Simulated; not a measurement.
CuS (Covellite):

```
Cu S
1.0
     1.88150   -3.28400    0.00000
     1.88150    3.28400    0.00000
     0.00000    0.00000   16.22500
Cu S
6 6
Direct
  0.66280 0.33720 0.89300
  0.33720 0.66280 0.39300
  0.33720 0.66280 0.10700
  0.66280 0.33720 0.60700
  0.36230 0.63770 0.75000
  0.63770 0.36230 0.25000
  0.99920 0.00080 0.93730
  0.00080 0.99920 0.43730
  0.00080 0.99920 0.06270
  0.99920 0.00080 0.56270
  0.30680 0.69320 0.25000
  0.69320 0.30680 0.75000
```

* Program: an electronic-structure code
* Task: single point
* Functional: PBEsol
* Potentials or basis: built-in PAW
* Cutoff: 420 eV (not typed: the program's choice for these potentials)
* k mesh: 8 × 8 × 2
* Occupations: fermi-dirac, width 0.05 eV
* Spin: no spin polarisation

On this cell: pressure -1.6 GPa; largest force 1.073 eV/Å; band gap on the k mesh none (metal or under the smearing width).

The same run follows on a disturbed copy (atoms moved at random, drawn with an rms of 0.05 Å):

```
Cu S
1.0
     1.88150   -3.28400    0.00000
     1.88150    3.28400    0.00000
     0.00000    0.00000   16.22500
Cu S
6 6
Cartesian
  1.8408 -1.1138 14.4896
  1.9181 1.0314 6.4092
  1.8787 1.0458 1.7470
  1.8913 -1.0975 9.8927
  1.8572 0.8797 12.1105
  1.9433 -0.9123 4.0497
  1.8472 -3.2751 15.2246
  1.8522 3.2587 7.1502
  1.8955 3.2662 1.0152
  1.8608 -3.3158 9.1667
  1.8785 1.2573 4.0069
  1.8936 -1.3018 12.1824
```

Task: What changes?

Result: The energy (extrapolated to zero smearing) moves by +9.5 meV/atom; pressure -1.2 GPa; largest force 1.589 eV/Å; band gap on the k mesh none (metal or under the smearing width).

Forces on the atoms (eV/Å):
```
Cu   0.018  0.125  0.052
Cu  -0.306  0.178 -0.159
Cu   0.073  0.086 -0.161
Cu  -0.138 -0.094 -0.043
Cu   0.339 -0.085  0.030
Cu  -0.583  0.029  0.049
S    0.013 -0.090 -1.411
S    0.309 -0.225 -1.543
S   -0.101 -0.147  1.275
S    0.137  0.169  1.256
S    0.586  0.000  0.537
S   -0.347  0.055  0.118
```

Stress tensor (GPa, compression positive):
```
-2.67 -0.94  0.03
-0.94 -3.28 -0.12
 0.03 -0.12  2.28
```

Caveats: the run has no spin polarisation; the PAW data sets come from PBE, with cores solved anew for the run's functional, which leaves a small shift of forces and pressure; forces of over 1 eV/Å show positions far from the minimum, so gaps and moduli don't describe the material at rest (some runs).

Cost: of two timed runs behind this (PBEsol single point; inputs of 12 atoms), the shorter needed 15 s of wall time and the longer 26 s, on 4 threads of AMD EPYC 7R13 (Zen 3). Launch command: `dft run input.yaml --threads 4 --pin off --max-ram 11264MiB --backend cpu --events-out ev --progress --plain --runs-dir out`. The hosts were shared, and the program was a development build.
